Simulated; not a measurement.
**Field gradients of ZrO2 with Sc replacing Zr from run to run**

Cell of run 1: a supercell of ZrO2 (fluorite type, Fm-3m) built from a computed structure from the Materials Project (it need not be an observed phase), with all atoms left at the host's positions.

Space group Fm-3m (No. 225); a = 10.1803 Å.

| site | Wyckoff | site symmetry | x | y | z |
| --- | --- | --- | --- | --- | --- |
| Sc | 4a | m-3m | 0.0000 | 0.0000 | 0.0000 |
| Zr2 | 24d | m.mm | 0.2500 | 0.2500 | 0.0000 |
| Zr8 | 4b | m-3m | 0.5000 | 0.5000 | 0.5000 |
| O9 | 32f | .3m | 0.1250 | 0.1250 | 0.1250 |
| O12 | 32f | .3m | 0.6250 | 0.3750 | 0.3750 |

One atom of each set is listed; the run and its k-mesh use a cell of 24 atoms with edges of 7.20, 7.20, 7.20 Å.

Relaxed positions (PBE, cell held):

Sc (0.0000, 0.0000, 0.0000)
Zr2 (0.2500, 0.2500, 0.0000)
Zr8 (0.5000, 0.5000, 0.5000)
O9 (0.1266, 0.1266, 0.1266)
O12 (0.6241, 0.3759, 0.3759)

All runs are DFT with the program (plane waves and PAW, scalar-relativistic unless spin–orbit coupling is named, Γ-centred meshes, Fermi–Dirac smearing where given) in this cell, at cell charge -1.

Run 1: PBE, atoms at the host's positions; 420 eV, 3×3×3 k-points, smearing 0.01 eV.
Run 2: PBE, atoms relaxed; 420 eV, 3×3×3 k-points, smearing 0.01 eV.
Run 3: r2SCAN, at the relaxed atoms; 500 eV, 3×3×3 k-points, smearing 0.01 eV.

Problem. What does each run give, and what moves the gradients most?

Solution. 

```csv
run,Zr2 V_zz (η),O9 V_zz (η),O12 V_zz (η)
1,-1.40 (0.91),-0.52 (0.00),-0.019 (0.00)
2,1.58 (0.67),-0.26 (0.00),-0.32 (0.00)
3,1.58 (0.66),-0.32 (0.00),-0.33 (0.00)
```

V_zz in 10²¹ V/m²; 3 of the 5 sets of like atoms are followed. Against run 1, the gradient tensors on these sites move by at most 0.32 in run 2 (Zr2), 0.33 in run 3 (Zr2). Taken one at a time, the positions of the atoms (as given or relaxed) move the tensors on these sites by up to 0.32 (largest principal value of the change, on Zr2), the functional (r2SCAN with its higher cutoff) by 0.06 (O9). On some sites the largest principal value moves to another axis from run to run, and the sign of V_zz can flip with it. The defect's own atom has next to no gradient in any run.

The defect repeats with the cell of 24 atoms, so it feels its images: sites between two images don't show the values beside a lone defect, and zeros or small values of η there can come from the images' arrangement. This high-symmetry form of ZrO2 is unstable when cold, to shifts of the oxygen columns, towards the tetragonal form. The symmetry of the cell holds that distortion back, wholly or in part, and it would change the field gradients, the more the larger the distortion. A uniform background compensates the cell's charge. Without spin–orbit coupling (the program notes it for Zr) the gradients can shift by some per cent, and by up to a factor of two, as the program warns. The relaxation keeps the site symmetry m-3m of the start, so the impurity can't leave its site; a start off the site could end lower. In run 1 the atoms aren't at the calculated equilibrium (largest force 0.50 eV/Å).

Time and hardware: 3 timed runs behind this (inputs of 24 atoms) took 16 to 30 s of wall time each, on one thread of Arm Neoverse V2. Launch command: `dft run input.yaml --threads 1 --pin off --max-ram 2560MiB --backend cpu --events-out ev --progress --plain --runs-dir out`. The machines were shared with other jobs. The program was a development build.
